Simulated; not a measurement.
Input, command and steps of a relaxation.

```yaml
crystal:
  lattice:
    - [2.0785079489, 1.2000271238, 1.6970946338]
    - [-2.0785079489, 1.2000271238, 1.6970946338]
    - [0.0, -2.4000542477, 1.6970946337]
  atoms:
    - { symbol: Li, position: [0.5, 0.5, 0.5] }
    - { symbol: Pb, position: [0.0, 0.0, 0.0] }
basis:
  ecutwfc: 420
kpoints:
  mp_grid: { grid: [14, 14, 14] }
hamiltonian:
  xc: pbe
scf:
  occupations: { method: gaussian, width: 0.1 }
output:
  forces: true
  stress: true
  eigenvalues: true
relax:
  adjacent_minimum: "off"
  f_tol: 0.008
  max_steps: 50
  cell: { stress_tol: 0.08, p_target: 90.0 }
```

```bash
dft run input.yaml --threads 1 --pin off --max-ram 1331MiB --backend cpu --events-out ev --progress --plain --runs-dir out
```

Method: DFT PBE, scalar-relativistic, plane waves, PAW.

Of 5 frames 5 are shown, positions in Å and forces in eV/Å; the SCF threshold varies from step to step. Steps run on the plane waves of an earlier cell, with a Pulay correction in the pressure. The basis is chosen afresh for the last frame, the zero of the energies, and at times for earlier ones too; energy and pressure step there, also at an unchanged geometry. The relaxation lowers the enthalpy F + PV at the target pressure, so the free energy itself can rise. The mark taken_back stands on steps that the optimiser undid.

```xyz
2
Lattice="2.0785 1.2000 1.6971 -2.0785 1.2000 1.6971 0.0000 -2.4001 1.6971" Properties=species:S:1:pos:R:3:forces:R:3 pbc="T T T" step=1 free_energy_over_end_meV_per_atom=-419.78 pressure_GPa=69.13
Li    0.0000    0.0000    2.5456    0.0000    0.0000    0.0000
Pb    0.0000    0.0000    0.0000    0.0000    0.0000    0.0000
2
Lattice="1.9772 1.1415 1.6144 -1.9772 1.1415 1.6144 0.0000 -2.2831 1.6144" Properties=species:S:1:pos:R:3:forces:R:3 pbc="T T T" step=2 free_energy_over_end_meV_per_atom=600.38 pressure_GPa=121.76 taken_back
Li    0.0000    0.0000    2.4215    0.0000    0.0000    0.0000
Pb    0.0000    0.0000    0.0000    0.0000    0.0000    0.0000
2
Lattice="2.0359 1.1754 1.6623 -2.0359 1.1754 1.6623 0.0000 -2.3508 1.6623" Properties=species:S:1:pos:R:3:forces:R:3 pbc="T T T" step=3 free_energy_over_end_meV_per_atom=-47.70 pressure_GPa=87.56
Li    0.0000    0.0000    2.4934    0.0000    0.0000    0.0000
Pb    0.0000    0.0000    0.0000    0.0000    0.0000    0.0000
2
Lattice="2.0310 1.1726 1.6583 -2.0310 1.1726 1.6583 0.0000 -2.3452 1.6583" Properties=species:S:1:pos:R:3:forces:R:3 pbc="T T T" step=4 free_energy_over_end_meV_per_atom=-0.17 pressure_GPa=89.99
Li    0.0000    0.0000    2.4875    0.0000    0.0000    0.0000
Pb    0.0000    0.0000    0.0000    0.0000    0.0000    0.0000
2
Lattice="2.0310 1.1726 1.6583 -2.0310 1.1726 1.6583 0.0000 -2.3452 1.6583" Properties=species:S:1:pos:R:3:forces:R:3 pbc="T T T" step=5 free_energy_over_end_meV_per_atom=0.00 pressure_GPa=89.99
Li    0.0000    0.0000    2.4875    0.0000    0.0000    0.0000
Pb    0.0000    0.0000    0.0000    0.0000    0.0000    0.0000
```

Spin–orbit coupling is left out, which can shift energies with elements as heavy as these.

The run behind this (2 atoms in its input) took 16 s of wall time on one thread (processor not recorded). The program was a development build.
